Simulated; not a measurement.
RbHoS2 (R-3m), DFT, PBE, PAW with the program's default frozen-core files, scalar-relativistic.

Command: `dft run input.yaml --threads 2 --pin off --max-ram 6144MiB --backend cpu --events-out ev --progress --plain --runs-dir out`

```yaml
crystal:
  lattice:
    - [2.0185, 1.1653815184, 7.6146666667]
    - [-2.0185, 1.1653815184, 7.6146666667]
    - [0.0, -2.3307630367, 7.6146666667]
  atoms:
    - { symbol: Rb, position: [0.0, 0.0, 0.0] }
    - { symbol: Ho, position: [0.5, 0.5, 0.5], spin: 3.8 }
    - { symbol: S, position: [0.2309, 0.2309, 0.2309] }
    - { symbol: S, position: [0.7691, 0.7691, 0.7691] }
magnetization:
  spin_polarized: true
kpoints:
  mp_grid: { grid: [8, 8, 8] }
scf:
  occupations: { method: tetrahedron }
hamiltonian:
  xc: pbe
  pseudopotentials: { kind: paw }
output:
  forces: true
  stress: true
  eigenvalues: true
  eigenstates:
    nscf_kmesh: { grid: [8, 8, 8] }
    top_band: c77
    magnetocrystalline_anisotropy: {}
```

Task: How does this run end?

Result: The input was rejected before any iteration. The force-theorem output refuses tetrahedron occupations.
```
Error: output.eigenstates.magnetocrystalline_anisotropy with scf.occupations.method: tetrahedron|tetrahedron_uncorrected — the magnetisation that the coupling raises across the run's is a sum over pairs of states by fillings that are a function of the level alone, which those of the tetrahedra are not; fill the bands by a smearing, or drop magnetocrystalline_anisotropy
```

Cost: the run behind this (4 atoms in its input) lasted 0.02 s of wall time on 2 threads of Arm Neoverse V2. The host was shared, and the program was a development build.
